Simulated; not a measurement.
**WS2 with Te replacing S: Gradients around a point defect**

Defect: Te replacing S, neutral cell, 54 atoms; a supercell of WS2 (space group P6_3/mmc) built from a structure deposited in the COD, with the ions relaxed around the defect (PBE).

```cif
data_TeW18S35
_symmetry_space_group_name_H-M 'P3m1'
_symmetry_Int_Tables_number 156
_cell_length_a 9.5400
_cell_length_b 9.5400
_cell_length_c 12.5000
_cell_angle_alpha 90.000
_cell_angle_beta 90.000
_cell_angle_gamma 120.000
loop_
_atom_site_label
_atom_site_type_symbol
_atom_site_symmetry_multiplicity
_atom_site_Wyckoff_symbol
_atom_site_fract_x
_atom_site_fract_y
_atom_site_fract_z
W1 W 1 a 0.0000 0.0000 0.2481
W2 W 6 e 0.9998 0.3336 0.2476
W6 W 1 b 0.3333 0.6667 0.2479
W8 W 1 c 0.6667 0.3333 0.2480
W10 W 3 d 0.1134 0.8866 0.7527
W12 W 3 d 0.1112 0.5556 0.7546
W14 W 3 d 0.4448 0.2224 0.7533
Te Te 1 a 0.0000 0.0000 0.5962
S20 S 6 e 0.0002 0.3363 0.6280
S24 S 1 b 0.3333 0.6667 0.6289
S26 S 1 c 0.6667 0.3333 0.6277
S28 S 3 d 0.1110 0.8890 0.1224
S30 S 3 d 0.1112 0.5556 0.1222
S32 S 3 d 0.4447 0.2224 0.1223
S37 S 1 a 0.0000 0.0000 0.8740
S38 S 6 e 0.9993 0.3329 0.8793
S42 S 1 b 0.3333 0.6667 0.8801
S44 S 1 c 0.6667 0.3333 0.8787
S46 S 3 d 0.1119 0.8881 0.3727
S48 S 3 d 0.1111 0.5555 0.3734
S50 S 3 d 0.4445 0.2223 0.3735
```

One atom of each set is listed.

All values are calculated (DFT, PBE, plane waves and PAW, scalar-relativistic, 420 eV cutoff, Γ-centred 3×3×2 k-points, Fermi–Dirac smearing 0.01 eV), not measured.

C_Q = eQV_zz/h, which is 24.18 MHz for Q = 1 b and V_zz = 10²¹ V/m²; η = (V_xx − V_yy)/V_zz.

Moments used: Q(33S) = -69.40 mb. A dash for C_Q marks nuclei without such a moment.

The last gradient column comes from a run on the pure host: its own cell of 6 atoms at the same lattice, PBE, 12×12×3 k-points, ions relaxed with PBE. Small differences can come from the two k-meshes.

Q: What gradients do the nuclei at and around the defect feel?

A: The run is not spin-polarised.

| site | atoms alike | distance (Å) | to the next image (Å) | V_zz (10²¹ V/m²) | η | C_Q (MHz) | V_zz (η) in the pure host |
| --- | --- | --- | --- | --- | --- | --- | --- |
| Te | 1 | 0.00 | 9.54 | -8.49 | 0.00 | – | S -4.57 (0.00) |
| W10 | 3 | 2.71 | 8.21 | -16.24 | 0.09 | – | -17.56 (0.00) |
| S20 | 6 | 3.23 | 6.34 | -4.75 | 0.14 | 7.97 | -4.57 (0.00) |
| S46 | 3 | 3.35 | 8.47 | -4.25 | 0.05 | 7.14 | -4.57 (0.00) |
| S37 | 1 | 3.47 | 9.03 | -4.80 | 0.00 | 8.06 | -4.57 (0.00) |
| W14 | 3 | 4.17 | 6.90 | -17.14 | 0.09 | – | -17.56 (0.00) |
| W12 | 3 | 5.25 | 5.25 | -17.69 | 0.13 | – | -17.56 (0.00) |
| W6 | 1 | 7.02 | 7.02 | -17.73 | 0.00 | – | -17.56 (0.00) |
| S30 | 3 | 7.66 | 7.66 | -4.58 | 0.03 | 7.68 | -4.57 (0.00) |

The nearest sites are listed, then the nearest (where missing) and the farthest of each element, and those where the tensor moves most: 9 of 21 sites, with |V_zz| up to 17.69 on the others.

Against the pure host, among the host's own atoms, the gradient tensor moves most on W10 at 2.71 Å, by 3.84 along its most changed direction (V_zz from -17.56 to -16.24); on S30, the farthest listed (7.66 Å), it moves by 0.06.

The impurity has 3 W at 2.71 Å.

The defect repeats with the cell of 54 atoms, so it feels its images. W12, W6 and S30 lie about as near to a second image as to the first, so V_zz and η there (zeros too) aren't those beside a lone defect. The relaxation keeps the site symmetry 3m of the start, so the impurity can move only along its axis; a start off the site could end lower. Without spin–orbit coupling the gradients at and beside Te and W can be off by some per cent, at some sites by more.

Time and hardware: of two timed runs behind this (inputs of 6 to 54 atoms), the shorter needed 1.9 min of wall time and the longer 6 min, on 1 to 4 threads of Arm Neoverse N1 or Arm Neoverse V1. Launch command of the longer: `dft run input.yaml --threads 4 --pin off --max-ram 8192MiB --backend cpu --events-out ev --progress --plain --runs-dir out`. The machines were shared with other jobs. The program was a development build.
